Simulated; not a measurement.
## How far is PAW off for ThB2Ir3?

```xyz
6
Lattice="5.4490 0.0000 0.0000 -2.7245 4.7190 0.0000 0.0000 0.0000 3.2300" Properties=species:S:1:pos:R:3 pbc="T T T"
Th    0.0000    0.0000    0.0000
B     0.0000    3.1460    0.0000
B     2.7245    1.5730    0.0000
Ir    2.7245    0.0000    1.6150
Ir    1.3622    2.3595    1.6150
Ir   -1.3622    2.3595    1.6150
```

Atoms are numbered in the order listed.

The cell is COD entry 1510725, as deposited and not checked against the literature; nothing was relaxed.

Spin polarisation is left out, and whether a magnetic state lies lower isn't shown here.

Spin–orbit coupling is left out, though it moves levels of the heavy atoms by tenths of an eV or more.

Methods: DFT, PBE, PAW with the program's default frozen-core files, scalar-relativistic; DFT, PBE, all-electron LAPW, scalar-relativistic.

For PAW: a Γ-centred 7×7×10 k mesh, Fermi–Dirac smearing of 0.05 eV, cutoff 420 eV, no spin polarisation. LAPW targets a basis error of 0.5 meV/atom. The runs share mesh, smearing and spin set-up. Plane-wave (PAW) pressures include the program's estimate of the Pulay term.

Stress and pressure are positive in compression.

Levels count from the Fermi level.

PAW results:

| quantity | PAW |
| --- | --- |
| pressure (GPa) | 4.57 |
| stress xx (GPa) | 5.40 |
| stress zz (GPa) | 2.93 |
| highest filled level at M (eV) | -0.377 |
| lowest empty level at M (eV) | 1.149 |
| highest filled level at H (eV) | -0.562 |
| lowest empty level at H (eV) | 0.607 |
| highest filled level at Γ (eV) | -0.088 |
| lowest empty level at Γ (eV) | 0.420 |

Problem. What does full-potential LAPW give for the same quantities?

Solution. 
```tsv
quantity	LAPW
pressure (GPa)	4.55
stress xx (GPa)	5.38
stress zz (GPa)	2.90
highest filled level at M (eV)	-0.378
lowest empty level at M (eV)	1.149
highest filled level at H (eV)	-0.559
lowest empty level at H (eV)	0.607
highest filled level at Γ (eV)	-0.087
lowest empty level at Γ (eV)	0.419
```

Timing: of two timed runs behind this (inputs of 6 atoms), the shorter took 32 s of wall time and the longer 2 min, on 2 threads (processor not recorded). The program was a development build.
